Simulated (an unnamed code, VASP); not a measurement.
**One calculation of Na2S, two programs**

File INCAR:

```
SYSTEM = Na2S
PREC = Accurate ; ENCUT = 520
EDIFF = 1E-6 ; ISMEAR = -1
SIGMA = 0.02 ; LREAL = .FALSE.
LASPH = .TRUE. ; NELM = 100
ALGO = Normal ; ISIF = 2
LWAVE = .FALSE. ; LCHARG = .FALSE.
GGA = PE ; NBANDS = 17
```

The input KPOINTS:

```
Automatic mesh
0
G
  8 8 8
  0 0 0
```

The input POSCAR:

```
Na2S
1.0
    0.0000000000      3.2630000000      3.2630000000
    3.2630000000      0.0000000000      3.2630000000
    3.2630000000      3.2630000000      0.0000000000
Na S
2 1
Direct
    0.2622586577      0.2622586577      0.2377413423
    0.7500000000      0.7500000000      0.7500000000
    0.0000000000      0.0000000000      0.0000000000
```

Input for the unnamed code:

```yaml
crystal:
  lattice:
    - [0.0, 3.263, 3.263]
    - [3.263, 0.0, 3.263]
    - [3.263, 3.263, 0.0]
  atoms:
    - { symbol: Na, position: [0.2622586577, 0.2622586577, 0.2377413423] }
    - { symbol: Na, position: [0.75, 0.75, 0.75] }
    - { symbol: S, position: [0.0, 0.0, 0.0] }
kpoints:
  mp_grid: { grid: [8, 8, 8] }
scf:
  occupations: { method: fermi_dirac, width: 0.02 }
hamiltonian:
  xc: pbe
  pseudopotentials: { kind: all_electron, lapw: { basis_error: 0.001 } }
output:
  forces: true
  stress: true
  eigenvalues: true
```

Alike in both runs: task single point; functional PBE; k mesh 8 × 8 × 8; occupations fermi-dirac, width 0.02 eV; no spin polarisation.

|  | VASP | unnamed code |
| --- | --- | --- |
| version | VASP 6.6.1 | unnamed code |
| potentials or method | VASP PAW PBE potentials, release 64 (Na_pv, S) | all-electron LAPW, scalar-relativistic |
| plane-wave cutoff (eV) | 520 | see its input |

```csv
,VASP,unnamed code,unnamed code less VASP
gap on the k mesh at the Fermi level (eV),2.48,2.48,+0.002
pressure (GPa),0.6,0.6,0.00
largest component of the traceless stress (GPa),0.27,0.27,-0.004
rms of the force components (eV/Å),0.075,0.074,-0.0006
```

Atom by atom the forces differ by 0.001 eV/Å (rms over components). The unnamed code ran all-electron here, so the differences hold the error of VASP's frozen core and of both bases.

A k mesh can miss the band edges.

Time and hardware:

- unnamed code: 20 s of wall time on 1 thread of an Intel Xeon at 2.7 GHz, started by `dft run input.yaml --threads 1 --pin off --max-ram 4096MiB --backend cpu --events-out ev --progress --plain --runs-dir out`.

Each time is that of a single run on a host shared with other jobs, which can slow it. A run may also have computed things that aren't shown. The unnamed code was a development build. These times show the scale of the cost.
